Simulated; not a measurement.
**SnTe$_{2}$Pb: vacancy migration on the Pb sublattice**

Theory: DFT PBEsol, scalar-relativistic, plane waves, PAW. The runs took a 420 eV cutoff, a Γ-centred 3×3×4 mesh and Gaussian smearing (0.1 eV). Spin–orbit coupling is left out, which can shift energies with elements as heavy as these. No spin polarisation.

The perfect supercell:

```
CELL_PARAMETERS angstrom
4.49950 -7.79337 0.00000
8.99900 0.00000 0.00000
4.49950 -2.59779 7.35967
ATOMIC_POSITIONS crystal
Sn 0.00000 0.50000 0.50000
Sn 0.50000 0.50000 0.50000
Sn 0.00000 0.00000 0.50000
Sn 0.50000 0.00000 0.50000
Te 0.25273 0.75273 0.74181
Te 0.75273 0.75273 0.74181
Te 0.25273 0.25273 0.74181
Te 0.75273 0.25273 0.74181
Te 0.74727 0.24727 0.25819
Te 0.24727 0.24727 0.25819
Te 0.74727 0.74727 0.25819
Te 0.24727 0.74727 0.25819
Pb 0.50000 0.00000 0.00000
Pb 0.00000 0.00000 0.00000
Pb 0.50000 0.50000 0.00000
Pb 0.00000 0.50000 0.00000
```

Atom 13 (Pb) is removed, leaving a vacancy without charge, and atom 14 jumps 4.50 Å into it. The vacancy and the half-way point are each relaxed at fixed cell, keeping their symmetry. The supercell is small, and one in 4 of its Pb atoms is missing. It repeats after two jumps, so the jumping atom has a vacancy on both sides, which can shift the barrier from that beside a lone vacancy. The vacancy cell reads metallic on the mesh, and any unpaired electron is treated without spin.

How high does the half-way point lie?

1.12 eV above the relaxed vacancy, with the jumping atom 0.00 Å off the straight line, where the cell's symmetry pins it, so a bent path, which could be lower, wasn't tried. This is the barrier if that point is a first-order saddle, which wasn't checked.

Wall time of the runs, where recorded: PBEsol cell relaxation (4 atoms), 23 s; PBEsol relaxation (2 runs, 15 atoms), 42 s to 2.7 min each. They ran on 4 threads (processor not recorded). Launch command: `dft run input.yaml --threads 4 --pin off --max-ram 9216MiB --backend cpu --events-out ev --progress --plain --runs-dir out`. The times give a sense of scale, and aren't a controlled comparison. The program was a development build.
